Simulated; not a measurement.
**How much do the gradients of Ba3LaTa3O12 depend on the method?**

Cell: a computed structure from the Materials Project (it need not be an observed phase), atoms as given.

```cif
data_Ba3LaTa3O12
_symmetry_space_group_name_H-M 'R3m:H'
_symmetry_Int_Tables_number 160
_cell_length_a 5.8117
_cell_length_b 5.8117
_cell_length_c 27.9405
_cell_angle_alpha 90.000
_cell_angle_beta 90.000
_cell_angle_gamma 120.000
loop_
_atom_site_label
_atom_site_type_symbol
_atom_site_symmetry_multiplicity
_atom_site_Wyckoff_symbol
_atom_site_fract_x
_atom_site_fract_y
_atom_site_fract_z
Ba1 Ba 3 a 0.0000 0.0000 0.2896
Ba2 Ba 3 a 0.0000 0.0000 0.7120
Ba3 Ba 3 a 0.0000 0.0000 0.8669
La La 3 a 0.0000 0.0000 0.1461
Ta5 Ta 3 a 0.0000 0.0000 0.4236
Ta6 Ta 3 a 0.0000 0.0000 0.5766
Ta7 Ta 3 a 0.0000 0.0000 0.0007
O8 O 9 b 0.1676 0.8324 0.6240
O11 O 9 b 0.8309 0.1691 0.3733
O14 O 9 b 0.1650 0.8350 0.4554
O17 O 9 b 0.8341 0.1659 0.5421
```

One atom of each set is listed; the run and its k-mesh use a cell of 19 atoms with edges of 9.90, 9.90, 9.90 Å.

First run. All values are calculated (DFT, PBE, plane waves and PAW, scalar-relativistic, 420 eV cutoff, Γ-centred 5×5×5 k-points, Fermi–Dirac smearing 0.02 eV), not measured.

```tsv
site	V_zz (10²¹ V/m²)	η
Ba1	-2.45	0.00
Ba2	-4.19	0.00
Ba3	-2.89	0.00
La	-4.30	0.00
Ta5	16.98	0.00
Ta6	10.25	0.00
Ta7	3.65	0.00
O8	2.82	0.06
O11	2.12	0.29
O14	2.86	0.85
O17	-1.87	0.36
```

Second run. The same atoms and settings, except that the gradients are read without the response of the frozen cores to their surroundings (frozen_core: stored), which the first run includes.

(1) What does the second run give?

Answers

(1) 

```csv
site,V_zz,η,change of V_zz
Ba1,-2.34,0.00,+0.11
Ba2,-4.00,0.00,+0.19
Ba3,-2.76,0.00,+0.13
La,-4.25,0.00,+0.05
Ta5,14.99,0.00,-1.99
Ta6,9.32,0.00,-0.93
Ta7,3.32,0.00,-0.33
O8,2.92,0.06,+0.10
O11,2.20,0.28,+0.08
O14,2.90,0.86,+0.04
O17,-1.93,0.38,-0.06
```

The largest change of V_zz is on Ta5, from 16.98 to 14.99. In per cent, |V_zz| changes by -5 to -4 on Ba, -1 on La, -12 to -9 on Ta, +1 to +4 on O (all sites that start above 0.5).

Without spin–orbit coupling the gradients at and beside Ta can be off by some per cent, at some sites by more.
For the first run: With these PAW files V_zz is typically within 2 to 3 % of all-electron values, but misses above 10 % occur on Ta.

Time and hardware: of two timed runs behind this (inputs of 19 atoms), the shorter took 63 s of wall time and the longer 66 s, on one thread of Intel Xeon Platinum 8259CL (Skylake/Cascade Lake). Launch command: `dft run input.yaml --threads 1 --pin off --max-ram 2560MiB --backend cpu --events-out ev --progress --plain --runs-dir out`. The hosts were shared with other jobs. The program was a development build.
